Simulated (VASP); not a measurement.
Crystal: TiRh.

```
Rh Ti
1.0
     2.98800    0.00000    0.00000
     0.00000    2.98800    0.00000
     0.00000    0.00000    3.35000
Rh Ti
1 1
Direct
  0.00000 0.00000 0.00000
  0.50000 0.50000 0.50000
```

| Quantity | Value |
| --- | --- |
| Program | VASP 6.6.1 |
| Task | relaxation of cell and atoms |
| Functional | PBEsol |
| Potentials or basis | VASP PAW PBE potentials, release 64 (Rh_pv, Ti_sv) |
| Cutoff | 600 eV |
| k mesh | 8 × 8 × 8 |
| Occupations | fermi-dirac, width 0.05 eV |
| Spin | no spin polarisation |

At the start: pressure -6.8 GPa; volume 14.95 Å³/atom.

Task: Where does the relaxation end?

Result: Over 9 steps the energy falls by 17.4 meV/atom and the volume is 14.43 Å³/atom (-3.5 %); space group P4/mmm (No. 123, to 0.05 Å).

The path:
```csv
step,energy change (eV),largest force (eV/Å),pressure (GPa),volume (Å³)
1,0.0000,0.0000,-6.78,29.91
2,0.0379,0.0000,13.68,27.25
3,-0.0244,0.0000,0.20,28.85
4,-0.0244,0.0000,0.33,28.83
5,-0.0293,0.0000,0.38,28.81
6,-0.0337,0.0000,0.81,28.75
7,-0.0346,0.0000,0.68,28.77
8,-0.0336,0.0000,-1.62,29.09
9,-0.0348,0.0000,0.01,28.86
```

Final structure:
```
Rh Ti
1.0
     2.90826    0.00000    0.00000
     0.00000    2.90826    0.00000
     0.00000    0.00000    3.41266
Rh Ti
1 1
Cartesian
  0.0000 0.0000 3.4127
  1.4541 1.4541 1.7063
```

Caveat: the PAW data sets were made with another functional, which shifts forces and pressure a little.

Cost: the PBEsol cell relaxation behind this (2 atoms in its input) took 2.4 min of wall time on one MPI rank of AMD EPYC 9R45 (Zen 5). Command: `mpirun -np 1 vasp_std > vasp.out`. The host was shared with other jobs.
